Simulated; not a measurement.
## LaP across functionals

```
La P
1.0
     0.00000    3.01250    3.01250
     3.01250    0.00000    3.01250
     3.01250    3.01250    0.00000
La P
1 1
Direct
  0.00000 0.00000 0.00000
  0.50000 0.50000 0.50000
```

Atoms are numbered in the order listed.

The cell is COD entry 1538844, as deposited and not checked against the literature; nothing was relaxed.

Spin–orbit coupling is left out, though it moves levels of the heavy atoms by tenths of an eV or more.

One fixed cell is solved with several functionals by PAW with the default files, scalar-relativistically. A positive pressure means that the functional wants a larger cell.

The PAW files were made with PBE; their cores are remade for each functional.

Numerical set-up: a Γ-centred 10×10×10 k mesh, Fermi–Dirac smearing of 0.05 eV, cutoff 420 eV, no spin polarisation.

Cutoffs: PBE 420 eV, LDA 420 eV, PBEsol 420 eV, r²SCAN 500 eV.

Gaps under 0.4 eV may close at points that the mesh misses.

Task: One of the runs gave P (GPa) = -3.24, gap over the k mesh and a high-symmetry path (eV) = none, lowest level at Γ above −25 eV, from the valence-band top or, without a gap, the Fermi level (eV) = -15.24. Which setting was it?
A. r²SCAN
B. PBEsol
C. PBE
D. LDA

Result: D. The full set:
```json
{"setting": "PBE", "P (GPa)": "1.02", "gap over the k mesh and a high-symmetry path (eV)": "none", "lowest level at Γ above −25 eV, from the valence-band top or, without a gap, the Fermi level (eV)": "-15.29"}
{"setting": "LDA", "P (GPa)": "-3.24", "gap over the k mesh and a high-symmetry path (eV)": "none", "lowest level at Γ above −25 eV, from the valence-band top or, without a gap, the Fermi level (eV)": "-15.24"}
{"setting": "PBEsol", "P (GPa)": "-1.73", "gap over the k mesh and a high-symmetry path (eV)": "none", "lowest level at Γ above −25 eV, from the valence-band top or, without a gap, the Fermi level (eV)": "-15.23"}
{"setting": "r²SCAN", "P (GPa)": "1.83", "gap over the k mesh and a high-symmetry path (eV)": "0.05", "lowest level at Γ above −25 eV, from the valence-band top or, without a gap, the Fermi level (eV)": "-15.98"}
```

Run times: 4 timed runs behind this (inputs of 2 atoms) needed 3.9 to 11 s of wall time each, on one thread (processor not recorded). The program was a development build.
